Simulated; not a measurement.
## Na2MoO4 — ²³Na nuclear quadrupole resonance

Cell: a Materials Project structure (computed, not necessarily an observed phase), taken as it stands.

Space group Fd-3m:1 (No. 227); a = 9.0313 Å.

| site | Wyckoff | site symmetry | x | y | z |
| --- | --- | --- | --- | --- | --- |
| Na | 16d | .-3m | 0.1250 | 0.1250 | 0.6250 |
| Mo | 8a | -43m | 0.5000 | 0.5000 | 0.0000 |
| O | 32e | .3m | 0.8633 | 0.8633 | 0.3633 |

One atom of each set is listed; the run and its k-mesh use a cell of 14 atoms with edges of 6.39, 6.39, 6.39 Å.

Level of theory: DFT, LDA, plane waves and PAW (field gradients read without the response of the frozen cores, which leaves them typically 4 to 6 % off), scalar-relativistic, 420 eV cutoff, Γ-centred 5×5×5 k-points, Fermi–Dirac smearing 0.02 eV.

²³Na: I = 3/2, Q = 104.0 mb (year-2017 value). Static lattice, zero field.

Problem. At which frequencies do the ²³Na NQR lines lie?

Solution. For I = 3/2 there is one line, ν = (|C_Q|/2)(1 + η²/3)^½.

```
site  atoms  V_zz (10²¹ V/m²)  C_Q (MHz)     η  line frequencies (MHz)
  Na      4              0.89       2.23  0.00                    1.12
```

An axis of threefold or higher order runs through Na, so V_zz lies along it and η is zero.

The run took 3 s of wall time (3 s of CPU time) and 0.52 GiB at its peak, on 1 thread of AMD EPYC 9R45 96-Core Processor (Zen 5) (x86_64; 16 cores open to the job, memory cap 3.0 GiB, no GPU), a shared host with a load of 0.5 a core.
